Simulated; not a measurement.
Write the native input for the program that does the following.

```yaml
Task: density of states
Functional: PBEsol
Potentials_or_basis: all-electron LAPW, scalar-relativistic
Cutoff: 265 eV (chosen from the basis error)
Basis_error_allowed: 0.002 eV/atom
k_mesh: 8 × 8 × 5
Occupations: fermi-dirac, width 0.05 eV
Spin: no spin polarisation
Hubbard_terms: Pd d U = 2 eV
```

The system is Te2Pd (Merenskyite).

```xyz
3
Lattice="4.0365 0.0000 0.0000 -2.0183 3.4957 0.0000 0.0000 0.0000 5.1262" Properties=species:S:1:pos:R:3 pbc="T T T"
Te    2.0183    1.1652    3.8446
Te    0.0000    2.3305    1.2815
Pd    0.0000    0.0000    0.0000
```

One way to write it, as run:

input.yaml

```yaml
crystal:
  lattice:
    - [4.0365, 0.0, 0.0]
    - [-2.01825, 3.4957115424, 0.0]
    - [0.0, 0.0, 5.1262]
  atoms:
    - { symbol: Te, position: [0.6666666667, 0.3333333333, 0.75] }
    - { symbol: Te, position: [0.3333333333, 0.6666666667, 0.25] }
    - { symbol: Pd, position: [0.0, 0.0, 0.0] }
kpoints:
  mp_grid: { grid: [8, 8, 5] }
scf:
  occupations: { method: fermi_dirac, width: 0.05 }
hamiltonian:
  xc: pbesol
  pseudopotentials: { kind: all_electron, lapw: { basis_error: 0.002 } }
  hubbard:
    sites: [{ species: Pd, l: d, u_eff: 2 }]
    double_counting: fll
    projectors: ortho-atomic
output:
  forces: true
  stress: true
  eigenvalues: true
  dos: { projected: false, de: 0.1, e_range: [-20, 6] }
  hubbard: {}
```

Potentials or basis: all-electron LAPW, scalar-relativistic.

Command:

```sh
$ dft run input.yaml --threads 2 --pin off --max-ram 8192MiB --backend cpu --events-out ev --progress --plain --runs-dir out
```

It gave:

```json
{
  "Pressure": "2.4 GPa",
  "Largest force": "0.732 eV/Å",
  "Band gap on the k mesh": "none (metal or under the smearing width)"
}
```

Caveat: U is the effective U less J, on atomic orbitals that reach past the spheres; the cell's inner coordinates are idealised or old, which leaves forces on the atoms; U without spin polarisation on a metal has little footing; the U is typed as a test and isn't derived for this compound.

Run time: 55 s on 2 threads of Intel(R) Xeon(R) Processor @ 2.50GHz (Skylake/Cascade Lake) (shared host), peak memory 0.54 GiB.
